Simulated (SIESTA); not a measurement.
Ta2O5:

```
Ta O
1.0
     3.67700    0.00000    0.00000
     0.00000    3.89700    0.00000
     0.00000    0.00000    6.21700
Ta O
2 5
Direct
  0.00000 0.00000 0.00000
  0.50000 0.00000 0.50000
  0.00000 0.50000 0.00000
  0.50000 0.00000 0.00000
  0.50000 0.50000 0.50000
  0.00000 0.00000 0.68100
  0.00000 0.00000 0.31900
```

Base run:

* Program: SIESTA 5.4.2
* Functional: LDA
* Potentials or basis: PseudoDojo 0.4 standard (LDA files)
* Basis: DZP (energy shift 0.003 Ry; two zetas on semicore shells)
* Grid cutoff: 800 Ry
* Energy shift: 0.003 Ry
* k mesh: 5 × 5 × 4
* Occupations: fermi-dirac, width 0.05 eV
* Spin: no spin polarisation

Its results: band gap on the k mesh 0.27 eV, indirect (least direct gap 0.39 eV); pressure 1.1 GPa; largest force 0.820 eV/Å.

Q: The run is repeated on the same cell with these changes: functional from LDA to PBEsol; potentials or basis from PseudoDojo 0.4 standard (LDA files) to PseudoDojo 0.4 standard (PBEsol files). What comes out?

A: Band gap on the k mesh 0.28 eV, indirect (least direct gap 0.44 eV); pressure 6.9 GPa; largest force 0.890 eV/Å.

Caveats: short orbitals over semicore shells can move pressures by several GPa; spin-orbit coupling is left out, which moves the levels of the heavy elements; an odd mesh through Γ misses points on the zone boundary, where band edges often lie; the basis of atomic orbitals isn't converged, which shifts pressures, moduli and gaps.

Not every run made on this cell is shown here.

Wall time of the runs with 7 atoms in the input: LDA single point, 82 s; PBEsol single point, 83 s. They ran on one thread of Arm Neoverse V2. Each time covers all that its run computed. The hosts were shared, so the times are rough.
